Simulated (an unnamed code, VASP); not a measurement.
# One calculation of CsH, two programs

```
Cs H
1.0
     3.74046    0.00000    0.00000
     0.00000    3.74046    0.00000
     0.00000    0.00000    3.74046
Cs H
1 1
Direct
  0.00000 0.00000 0.00000
  0.50000 0.50000 0.50000
```

Change from the starting cell: volume scaled by 0.94.

Alike in both runs: task single point; functional PBE; k mesh 7 × 7 × 7; occupations fermi-dirac, width 0.05 eV; no spin polarisation.

```csv
,VASP,unnamed code
version,VASP 6.6.1,unnamed code
potentials or method,"VASP PAW PBE potentials, release 64 (Cs_sv, H), cutoff 520 eV","all-electron LAPW, scalar-relativistic"
```

The unnamed code gave:

| Quantity | Value |
| --- | --- |
| gap on the k mesh at the Fermi level (eV) | 3.20 |
| least direct gap on the mesh (eV) | 3.20 |
| pressure (GPa) | 1.3 |

Q: Which values does VASP return?

A: gap on the k mesh at the Fermi level (eV): 3.18; least direct gap on the mesh (eV): 3.18; pressure (GPa): 1.4.

The unnamed code ran all-electron here, so the differences hold the error of VASP's frozen core and of both bases.

Caveats: spin-orbit coupling is left out, which moves the levels of the heavy elements; an odd mesh through Γ misses points on the zone boundary, where band edges often lie.

Cost of the runs:

|  | VASP | unnamed code |
| --- | --- | --- |
| wall time | not given | 2.7 s |
| run on | 1 core | 1 thread |
| processor | Intel Xeon Platinum 8259CL (Skylake/Cascade Lake) | Intel Xeon Platinum 8375C (Ice Lake) |
| launch command | `mpirun -np 1 vasp_std > vasp.out` | `dft run input.yaml --threads 1 --pin off --max-ram 2560MiB --backend cpu --events-out ev --progress --plain --runs-dir out` |

Each run was timed once on a host shared with other jobs, which can slow it. A run may also have computed things that aren't shown. The unnamed code was a development build. These times show the scale of the cost.
